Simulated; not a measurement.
**BaZnBO$_{3}$F: levels and charges under dearer methods**

A database entry relaxed whole under PBEsol at zero pressure (P-6, No. 174):

```
Ba Zn B O F
1.0
     5.03878    0.00000    0.00000
    -2.51939    4.36371    0.00000
     0.00000    0.00000    4.27397
Ba Zn B O F
1 1 1 3 1
Direct
  0.00000 0.00000 0.00000
  0.33333 0.66667 0.50000
  0.66667 0.33333 0.50000
  0.38007 0.30593 0.50000
  0.92586 0.61993 0.50000
  0.69407 0.07414 0.50000
  0.33333 0.66667 0.00000
```

Its volume is 13.43 Å³ an atom, -1.2 % against the entry's 13.59, a cell as deposited in COD (2010).

Single points on this cell with plane-wave PAW DFT (hybrids 420 eV; fermi-dirac occupations of width 0.020 eV; no moments): HSE06 on a 6×6×2 Γ-centred mesh; PBE0 on a 6×6×2 Γ-centred mesh. A PBEsol run on the same cell placed the band edges, to judge whether these meshes hold them.

Q: What does each level give for gap and charges?

A: The runs give:

| level | gap (eV), or kind | pressure (GPa) | Bader charge of Ba (e) | Bader charge of Zn (e) | Bader charge of B (e) | Bader charge of O (e) | Bader charge of F (e) |
| --- | --- | --- | --- | --- | --- | --- | --- |
| HSE06 | 5.52 | 1.0 | +1.70 | +1.39 | +2.38 | -1.54 | -0.85 |
| PBE0 | 6.27 | 0.9 | +1.70 | +1.38 | +2.38 | -1.54 | -0.85 |

PBE0 keeps its exact exchange at long range, where HSE06 screens it, and its gap is wider by 0.75 eV on their common mesh.

Caveats: the relaxation kept the start's symmetry; HSE06 is read on its mesh and at the zone's corners, PBE0 on its mesh alone; hybrid pressures are good to a few tenths of a GPa; pressure is positive in compression.

Cost: 5 timed runs behind this (inputs of 7 atoms) took 27 s to 2.6 min of wall time each (median 72 s), on 2 threads of Intel Xeon Platinum 8488C (Sapphire Rapids). Launch command: `dft run input.yaml --threads 2 --pin off --max-ram 5632MiB --backend cpu --events-out ev --progress --plain --runs-dir out`. The hosts were shared with other jobs. The program was a development build.
